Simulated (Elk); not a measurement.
Mg K-edge absorption of MgPd

```
Mg Pd
1.0
     3.16000    0.00000    0.00000
     0.00000    3.16000    0.00000
     0.00000    0.00000    3.16000
Mg Pd
1 1
Cartesian
  0.0000 0.0000 0.0000
  1.5800 1.5800 1.5800
```

Atoms are numbered in the order listed.

The cell is COD entry 1538006, as deposited and not checked against the literature; nothing was relaxed.

Spin polarisation is left out, and whether a magnetic state lies lower isn't shown here.

All numbers below come from Elk 11.2.3 with local patches, DFT, PBE, all-electron APW+lo, Dirac cores, scalar-relativistic bands.

The runs use a Γ-centred 10×10×10 k mesh, Fermi–Dirac smearing of 0.272 eV, R·Kmax = 8 on the mean sphere radius, lmax = 10, no spin polarisation; Elk's stock basis has no local orbital for empty d or f shells, so empty levels can lie too high; no run of a second program bears this one out, and levels, gaps and moments can depend on Elk's basis and start.

The Mg 1s shell is put among the bands by a local orbital, and Im ε is summed over dipole transitions between independent particles: no core hole and no many-body shifts, Lorentzian width 0.27 eV, then smoothed by a Gaussian of σ = 0.45 eV. The mean is that of the xx, yy and zz components. Energies count from the threshold (the core level to the lowest empty state), 1255 eV on the Kohn–Sham scale; measured edges lie higher. Heights depend on the basis, and the smearing of the occupations adds weight just under the threshold. Peak positions grow less certain, by 1 to 2 eV, past some 12 eV over an onset, and fine ripples come from the finite k mesh.

Intensity scaled to 100 at the maximum of the mean:

```tsv
E − threshold (eV)	mean
-1.5	2
-0.9	5
-0.2	12
0.4	21
1.1	25
1.7	25
2.3	24
3.0	20
3.6	19
4.2	21
4.9	23
5.5	29
6.1	37
6.8	48
7.4	62
8.0	64
8.7	56
9.3	51
9.9	50
10.6	50
11.2	49
11.8	51
12.5	55
13.1	67
13.8	75
14.4	93
15.0	96
15.7	76
16.3	75
16.9	78
17.6	72
```

**Question.** List the distinct peaks of the mean spectrum (prominence of 5 units or more within this range), on the full energy grid.

**Answer.** 1.1 eV (25), 7.9 eV (65), 14.7 eV (100).

The Elk run behind this (2 atoms in its input) took 59 s of wall time on one thread (processor not recorded).
